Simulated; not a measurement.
A run of the program is set up as follows.

File input.yaml:

```yaml
crystal:
  lattice:
    - [3.747011, 0.0, 0.0]
    - [0.0, 3.747011, 0.0]
    - [0.0, 0.0, 3.607305]
  atoms:
    - { symbol: Cu, position: [0.0, 0.0, 0.0] }
    - { symbol: F, position: [0.0, 0.5, 0.0] }
    - { symbol: F, position: [0.5, 0.0, 0.0] }
hamiltonian:
  xc: pbesol
  pseudopotentials: { kind: paw }
kpoints:
  mp_grid: { grid: [7, 7, 7] }
scf:
  occupations: { method: fermi_dirac, width: 0.05 }
output:
  forces: true
  stress: true
  eigenvalues: true
  write_density: true
  write_potential: true
  elf: true
  volumetric_format: npy
relax:
  f_tol: 0.01
  max_steps: 40
  cell: { stress_tol: 0.05, p_target: 5.0 }
```

Potentials or basis: built-in PAW.

Launch:

```console
$ dft run input.yaml --threads 2 --pin off --max-ram 5632MiB --backend cpu --events-out ev --progress --plain --runs-dir out
```

**Question.** What does it give for the space group after relaxing (to 0.05 Å)?

**Answer.** P4/mmm (No. 123).

**Question.** What does it give for the relaxed volume?

**Answer.** 12.36 Å³/atom.

**Question.** What does it give for the band gap on the k mesh?

**Answer.** None (metal or under the smearing width).

**Question.** Estimate the relaxed cell.

**Answer.** a = 3.655 Å, b = 3.655 Å, c = 2.776 Å, α = 90.00°, β = 90.00°, γ = 90.00°.

Final structure:
```
CELL_PARAMETERS angstrom
3.65490 0.00000 0.00000
0.00000 3.65490 0.00000
0.00000 0.00000 2.77574
ATOMIC_POSITIONS crystal
Cu 0.00000 0.00000 0.00000
F 0.00000 0.50000 0.00000
F 0.50000 0.00000 0.00000
```

Caveat: the volume moved by over 15 %; the pressure holds a Pulay correction of +0.7 GPa for the finite cutoff; an odd number of electrons without spin polarisation forces a metal; a magnetic or distorted state may lie lower; the run has no spin polarisation; semilocal functionals often make such compounds metallic where correlation or magnetic order opens a gap, which also shifts bond lengths; the PAW data sets come from PBE, with cores solved anew for the run's functional, which leaves a small shift of forces and pressure. With open d or f shells a metallic result of PBEsol can be an artefact of self-interaction; +U or a hybrid may open a gap.

The PBEsol cell relaxation behind this (3 atoms in its input) took 1.7 min on 2 threads of Intel Xeon at 2.5 GHz (Skylake/Cascade Lake), with a peak memory of 0.38 GiB. The host was shared, so the time is rough. The program was a development build.
